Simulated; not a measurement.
**Random displacements in Si**

Theory: DFT LDA, scalar-relativistic, plane waves, PAW. The runs took a 420 eV cutoff, a Γ-centred 12×12×12 mesh and Gaussian smearing (0.15 eV). No spin polarisation. Energies are free energies at this smearing, counted from the undisturbed cell; pressure is positive in compression.

Zero of the scan (relaxed at this level; this form isn't the usual structure):

```xyz
8
Lattice="4.6594 2.6901 1.8590 -4.6594 2.6901 1.8590 0.0000 -5.3802 1.8590" Properties=species:S:1:pos:R:3 pbc="T T T"
Si   -3.2540   -0.8243    2.3607
Si    3.2540    0.8243    3.2162
Si    0.0000    0.0000    3.9906
Si   -0.9131   -3.2302    3.2162
Si   -2.3409    2.4059    3.2162
Si    0.9131    3.2302    2.3607
Si    0.0000    0.0000    1.5863
Si    2.3409   -2.4059    2.3607
```

The atoms are displaced (Å, in the unstrained cell):

```tsv
atom	ux	uy	uz
Si1	-0.028	-0.015	0.110
Si2	0.039	-0.084	0.132
Si3	-0.041	-0.008	0.023
Si4	0.427	-0.047	-0.224
Si5	-0.108	0.008	0.026
Si6	-0.123	-0.114	0.120
Si7	-0.110	0.228	-0.105
Si8	-0.057	0.031	-0.081
```

Strain (Voigt, engineering shear): (0.0198, 0.0043, 0.0090, 0.0159, 0.0081, 0.0056).

(1) What are the energy change, the stress and the forces?

Answers

(1) ΔE = 333.6 meV/atom; stress (xx, yy, zz, yz, xz, xy; compression positive) (-2.87, 12.48, -1.56, -2.85, 4.60, -1.95) GPa.
```tsv
atom	Fx (eV/Å)	Fy	Fz
Si1	-0.04	-1.19	-0.72
Si2	-1.10	1.73	-1.81
Si3	0.07	-0.18	-0.39
Si4	-3.08	5.10	-0.48
Si5	0.71	0.78	-0.25
Si6	1.54	1.81	0.05
Si7	1.60	-8.06	1.86
Si8	0.30	0.00	1.73
```

Cost: 1 run of about 7.9 core-minutes, on Intel Xeon Processor @ 2.50GHz (Skylake/Cascade Lake) (shared hosts).